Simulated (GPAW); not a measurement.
The system is SnSe.

```
Sn Se
1.0
     0.00000    3.01000    3.01000
     3.01000    0.00000    3.01000
     3.01000    3.01000    0.00000
Sn Se
1 1
Direct
  0.00000 0.00000 0.00000
  0.50000 0.50000 0.50000
```

Measurements of this composition are mostly on another form, of space group No. 62.

```yaml
Program: GPAW 26.7.0
Task: relaxation of cell and atoms
Functional: PBEsol
Dispersion: D3(BJ)
Potentials_or_basis: PAW data sets generated in the run's folder for this functional
Cutoff: 600 eV
Basis: pw
k_mesh: 8 × 8 × 8
Occupations: fermi-dirac, width 0.05 eV
Spin: no spin polarisation
```

At the start: pressure -4.0 GPa; volume 27.27 Å³/atom.

**Question.** How do energy, volume and symmetry change on relaxing?

**Answer.** Over 4 steps the energy falls by 27.6 meV/atom and the volume is 25.23 Å³/atom (-7.5 %); space group Fm-3m (No. 225, to 0.05 Å).

The path:
```tsv
step	energy change (eV)	largest force (eV/Å)	pressure (GPa)	volume (Å³)
1	0.0000	0.0000	-4.05	54.54
2	-0.0185	0.0000	-3.39	53.74
3	-0.0547	0.0000	0.40	50.12
4	-0.0552	0.0000	-0.03	50.47
```

Final structure:
```cif
data_structure
_symmetry_space_group_name_H-M 'P 1'
_symmetry_Int_Tables_number 1
_cell_length_a 4.1481
_cell_length_b 4.1481
_cell_length_c 4.1481
_cell_angle_alpha 60.000
_cell_angle_beta 60.000
_cell_angle_gamma 60.000
_cell_volume 50.47
loop_
_atom_site_label
_atom_site_type_symbol
_atom_site_fract_x
_atom_site_fract_y
_atom_site_fract_z
_atom_site_occupancy
Sn1 Sn 0.00000 0.00000 0.00000 1
Se1 Se 0.50000 0.50000 0.50000 1
```

Caveat: the real-space grid changes only in steps as the cell moves.

Cost: the PBEsol+D3(BJ) cell relaxation behind this (2 atoms in its input) took 71 s (wall time) on one thread of Arm Neoverse V1. The host was shared, so the time is rough.
